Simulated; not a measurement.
Electron masses and the choice of a transistor channel

Plane-wave DFT, PBE, scalar-relativistic PAW potentials, cutoff 420 eV, no spin-orbit coupling; no spin polarisation. Relaxed crystals whose conduction band edge is a single valley at Γ; masses by central differences along the Cartesian axes of the standard setting.

```csv
crystal,gap (eV),gap kind,m_x,m_y,m_z (mₑ)
K₂Te (Fm-3m),2.14,indirect,0.301,0.301,0.301
TiO₂ (P4_2/mnm),1.86,direct,1.16,1.16,0.577
ZnO (P6_3mc),0.74,direct,0.137,0.137,0.138
ZnS (P6_3mc),2.08,direct,0.179,0.179,0.157
```

Take a film 5 nm thick, normal along z, current along x, at 300 K. Work out the injection velocity, the density-of-states capacitance and the confinement shift.

For a non-degenerate gas v_T = √(2k_BT/πm_x) = 5.38×10⁶ cm/s ÷ √(m_x/mₑ); one valley with both spins has C_Q = e²√(m_x m_y)/πħ² = 66.9 μF/cm² × √(m_x m_y)/mₑ; hard walls lift the first subband by ħ²π²/(2m_z t²) = 376 meV nm² ÷ (t² m_z/mₑ).
| crystal | v_T (10⁷ cm/s) | C_Q (μF/cm²) | shift (meV) |
| --- | --- | --- | --- |
| K₂Te (Fm-3m) | 0.98 | 20.1 | 50 |
| TiO₂ (P4_2/mnm) | 0.50 | 77.6 | 26 |
| ZnO (P6_3mc) | 1.45 | 9.2 | 109 |
| ZnS (P6_3mc) | 1.27 | 12.0 | 96 |

With a gate oxide of 1 nm equivalent thickness (3.45 μF/cm²), which gives the most current per gate overdrive in the ballistic limit?

The gate capacitance is the series value C_G = 1/(1/C_ox + 1/C_Q), and the current goes as C_G v_T: ZnO (P6_3mc) 1.00, ZnS (P6_3mc) 0.93, K₂Te (Fm-3m) 0.79, TiO₂ (P4_2/mnm) 0.45 (relative). For an isotropic mass C_G v_T peaks where C_Q = C_ox, at about 0.05 mₑ. This measure doesn't part those within 10 % of the top value: ZnO (P6_3mc), ZnS (P6_3mc). C_Q is the degenerate value and v_T the non-degenerate one; at high drain bias only forward-going states fill, which halves C_Q, while degeneracy raises the velocity, so values within about 10 % of each other aren't ranked. Scattering and the charge centroid are left out, and so are side valleys, which confinement lifts less and can make the lowest. Compounds of alkali metals are ruled out in practice, since their ions drift in the gate field. In oxides whose conduction band is of d states, electrons tend to self-trap as polarons, and the band mass says little. Semilocal functionals give gaps too small and so, as a rule, masses too light.

Spin-orbit coupling, left out, matters for the members with heavy elements.

Cost: about 5 core-minutes for the runs cited, on Intel Xeon Platinum 8259CL (Skylake/Cascade Lake), Arm Neoverse V2, Arm Neoverse V1 (shared hosts).